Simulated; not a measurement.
## How TiGeSb stores the work of compression

These are results of an electronic-structure code, DFT PBEsol, scalar-relativistic, plane waves, PAW, not measurements. Run with 420 eV cutoff, 10×10×6 k-mesh, Gaussian smearing of 0.10 eV, no spin polarisation.

Starting point, cell and atoms relaxed:

```yaml
crystal:
  lattice:
    - [3.67434, 0.00000, 0.00000]
    - [0.00000, 3.67434, 0.00000]
    - [0.00000, 0.00000, 8.14575]
  atoms:
    - { symbol: Ti, position: [0.50000, 0.00000, 0.24761] }
    - { symbol: Ti, position: [0.00000, 0.50000, 0.75239] }
    - { symbol: Ge, position: [0.00000, 0.00000, 0.00000] }
    - { symbol: Ge, position: [0.50000, 0.50000, 0.00000] }
    - { symbol: Sb, position: [0.50000, 0.00000, 0.61620] }
    - { symbol: Sb, position: [0.00000, 0.50000, 0.38380] }
```

Cell and atoms were relaxed at each target pressure within the start's symmetry (P4/nmm), at zero temperature; other phases can be more stable under pressure. H = E + PV with P the target; E is the free energy at the smearing used, whose derivative the pressure is, per atom and counted from zero pressure.

```
P (GPa) V (Å³/atom) E − E0 (meV) H − H0 (meV)
      0       18.329           0.0           0.0
      3       17.868           4.2         338.8
      8       17.215          26.3         885.9
     15       16.479          78.5        1621.3
     30       15.302         240.5        3105.6
     60       13.768         659.8        5815.7
```

Q: Thermodynamics gives dH/dP = V along a relaxed path. Integrate V over P by the trapezoid rule and compare with the computed enthalpies.

A: With 1 eV/Å³ = 160.22 GPa, each step adds the mean volume times ΔP / 160.22:
```tsv
P (GPa)	∫V dP (meV)	H − H0 (meV)	difference (meV)
3	338.9	338.8	0.1
8	886.3	885.9	0.4
15	1622.4	1621.3	1.1
30	3110.1	3105.6	4.4
60	5831.6	5815.7	16.0
```

V(P) curves upward, so the trapezoid rule runs high; integrating a smooth curve through the same points (P as a polynomial of degree 4 in ln V) puts that excess at about 16.0 meV at 60 GPa, against the 16.0 meV found.

Q: At 60 GPa, how much of the enthalpy change is stored energy and how much is the PV term?

A: E rises by 660 meV/atom and PV is 60 × 13.768 / 160.22 = 5156 meV/atom, so PV makes 89 % of ΔH. So between rival structures at high pressure a small difference in volume can outweigh the difference in energy: 1 % of this volume is worth 51.6 meV/atom at this pressure.

Q: What bulk modulus do the lowest pressures give?

A: From the pressures that the runs reached, -3.00 GPa (18.867 Å³) and 2.99 GPa (17.868 Å³), B = −ΔP/Δln V = 5.99 / 0.0544 = 110 GPa, a mean over that range.

Timing: 7 of the runs behind this (inputs of 6 atoms) took 1.9 to 3.3 min of wall time each (median 2.7 min), on one thread of Arm Neoverse V1 or Arm Neoverse V2. For example: PBEsol cell relaxation, 3.3 min. Launch command: `dft run input.yaml --threads 1 --pin off --max-ram 2560MiB --backend cpu --events-out ev --progress --plain --runs-dir out`. The hosts were shared, so the times are rough. The program was a development build.
